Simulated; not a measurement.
Working through a scan of one input key of FeBiO₃, space group R3

Computed with an electronic-structure code through its Python package.

Interactive session:
```pycon
>>> import dft as az
>>> lattice = az.Lattice.of(
...     [2.968006, 1.713579, 4.208937],
...     [-2.968006, 1.713579, 4.208937],
...     [0.0, -3.427158, 4.208937],
... )
>>> sites = [
...     ('Fe', [0.274474, 0.274474, 0.274474]),
...     ('Bi', [0.019765, 0.019765, 0.019765]),
...     ('O', [0.210915, 0.003646, 0.605199]),
...     ('O', [0.003646, 0.605199, 0.210915]),
...     ('O', [0.605199, 0.210915, 0.003646]),
... ]
>>> crystal = az.Crystal(lattice=lattice)
>>> for symbol, position in sites:
...     crystal = crystal.atom(symbol, position)
...
>>> crystal = crystal.moments(Fe=4.5)
>>> base = (
...     crystal.calculation()
...     .occupations(az.OccupationsMethod.FERMI_DIRAC, width=0.01)
...     .functional('PBEsol')
...     .hubbard('Fe', 'd', u_eff=2.0)
...     .basis(380, xc_grid=1)
...     .mixing('broyden', beta=0.2)
...     .spin('collinear')
...     .kpoints(6, 6, 6, center='gamma')
...     .band_table()
... )
>>> typed = base.input()
>>> rows = []
>>> for value in [2, 5, 10]:
...     edited = typed.set(az.key.scf.mixing.ndim, value)
...     summary = az.Session.from_dict(edited).plan().execute().report
...     rows.append((value, summary['free_energy_ev'], summary['n_iterations'], len(summary['eigenvalues_ev'][0]) if 'eigenvalues_ev' in summary else 0))
...
DeckWarning: basis.ecutwfc = 380 eV is below the records' recommended 420 eV, and the density's cutoff is lower with it unless basis.ecutrho_ratio is high enough to keep the records' density cutoff: compare with a run at a higher cutoff
DeckWarning: where an SCF of this run starts from atoms to list the orders of its open shells, Fe (site 0, from 0) starts with 4.00 μB on its 3d shell, in the place of the 4.50 μB that the deck gives [...]
>>> for row in rows:
...     print('; '.join(f'{name} = {round(v, 4) if isinstance(v, float) else v}' for name, v in zip(['history', 'F eV', 'iterations', 'bands listed'], row)))
...
history = 2; F eV = -18368.6565; iterations = 19; bands listed = 33
history = 5; F eV = -18368.6565; iterations = 18; bands listed = 33
history = 10; F eV = -18368.6565; iterations = 14; bands listed = 33
>>> print(edited.to_yaml())
crystal:
  lattice:
    - [2.968006, 1.713579, 4.208937]
    - [-2.968006, 1.713579, 4.208937]
    - [0.0, -3.427158, 4.208937]
  atoms:
    - { symbol: Fe, position: [0.274474, 0.274474, 0.274474] }
    - { symbol: Bi, position: [0.019765, 0.019765, 0.019765] }
    - { symbol: O, position: [0.210915, 0.003646, 0.605199] }
    - { symbol: O, position: [0.003646, 0.605199, 0.210915] }
    - { symbol: O, position: [0.605199, 0.210915, 0.003646] }
basis:
  ecutwfc: 380.0
  xc_grid: 1
kpoints:
  mp_grid:
    grid: [6, 6, 6]
    shift: [0.0, 0.0, 0.0]
hamiltonian:
  xc: pbesol
  hubbard:
    - { species: Fe, l: d, u_eff: 2.0 }
magnetization:
  spin_polarized: true
  per_species:
    Fe: 4.5
scf:
  mixing:
    algorithm: broyden
    beta: 0.2
    ndim: 10
  occupations:
    method: fermi_dirac
    width: 0.01
output:
  eigenvalues: true
```

What to keep in mind:
- These settings explore the input space; cutoff and mesh may be short of convergence.
- The cutoff lies under the one recommended for these potentials.
- The magnetic order follows from the starting moments and needn't be the lowest.
- U, its shell and the double counting are chosen to explore, and aren't derived for this compound.
- With one magnetic atom the cell can hold only ferromagnetic order.
- An opening on this mesh may only mean that it misses a point where bands touch.
- Spin-orbit coupling, which matters for elements this heavy, is left out.
- This cell is a computed structure, which may not be the phase found in nature.
- Warnings are shown shortened and without file and line.
- It ran for 110 s on 1 thread of Arm Neoverse V2, on a shared host, peak memory 0.6 GiB.
